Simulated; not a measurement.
Runs of the program on TiSe. Symmetry: P4/nmm, No. 129, tetragonal system. The conventional cell has a = 4.178 Å, b = 4.178 Å, c = 5.984 Å, α = 90.00°, β = 90.00°, γ = 90.00°. Around Se (site symmetry 4mm) lie 4 Ti at 2.53 Å. Ti (site symmetry -4m2) has 4 Se at 2.53 Å as nearest neighbours. The cell comes from a database or a generator and needn't be the stable form of this composition.

```tsv
share of exact exchange	gap on the mesh (eV)	pressure (GPa)	largest force (eV/Å)
0.5	none	-3.3	0.28
0.2	none	-1.5	0.23
0.05	none	-0.3	(b)
0.15	none	(a)	0.18
0.3	none	-2.2	0.27
0.25	none	-1.9	0.25
0.1	none	-0.7	0.07
0.4	none	-2.8	0.28
```

Alike in all rows: task single point; level HSE06 form with a typed share of exact exchange; potentials or basis built-in PAW; no spin polarisation; cell as given; k mesh 4 × 4 × 3; cutoff (eV) 420; smearing fermi-dirac 0.05 eV; the mesh is coarse, so values aren't converged.

**Question.** Estimate the missing entries.

**Answer.** (a) -1.1; (b) 0.08.

Caveats: all runs use coarse meshes; the PAW data sets come from PBE, with cores solved anew for the run's functional, which leaves a small shift of forces and pressure; the thresholds are loose for stress.

A k mesh can miss the band edges, and the runs leave out spin-orbit coupling on Se.

A gap of «none» marks a metal or a gap under the smearing width.

Run times: 8 timed runs behind this (inputs of 4 atoms) took 39 to 68 s of wall time each (median 54 s), on 2 threads of Intel Xeon Platinum 8259CL (Skylake/Cascade Lake). Launch command: `dft run input.yaml --threads 2 --pin off --max-ram 5632MiB --backend cpu --events-out ev --progress --plain --runs-dir out`. The hosts were shared with other jobs. The program was a development build.
